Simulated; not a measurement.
## CuCl2: convergence with scf exx energy threshold

CuCl2:

```
CELL_PARAMETERS angstrom
-2.25486 2.25486 6.85990
2.25486 -2.25486 6.85990
2.25486 2.25486 -6.85990
ATOMIC_POSITIONS crystal
Cu 0.00000 0.00000 0.00000
Cl 0.00000 0.50000 0.50000
Cl 0.50000 0.00000 0.50000
```

Measurements of this composition are mostly on another form, of space group No. 12.

```yaml
Program: an electronic-structure code
Task: convergence study
Functional: HSE06
Potentials_or_basis: built-in PAW
Cutoff: "420 eV (not typed: the program's choice for these potentials)"
k_mesh: 4 × 4 × 4
Occupations: gaussian, width 0.05 eV
Spin: no spin polarisation
```

These are the settings of the first run; the series varies scf exx energy threshold, with any setting tied to it.

Hardware: 2 threads of Arm Neoverse V1, with other jobs on the host.

```tsv
scf exx energy threshold	energy less the tightest run, at zero smearing (meV/atom)	SCF cycles	CPU time (s)	peak memory (GiB)
0.01	0.00	20	100	2
0.001	0.00	20	100	2.1
0.0001	0.00	20	100	2
1e-05	0.00	21	100	2.1
1e-06	0.00	21	99	2
1e-07	0.00	24	110	2.1
```

Against the tightest run, the energy stays within 1 meV/atom from 0.01 on. The tightest run that finished is the yardstick and may itself not be fully converged.

Caveat, for the tightest run too: the k mesh is coarse (spacing up to 0.49 Å⁻¹), so the values aren't converged, least of all with exact exchange; an odd number of electrons without spin polarisation forces a metal; a magnetic or distorted state may lie lower; the run has no spin polarisation.
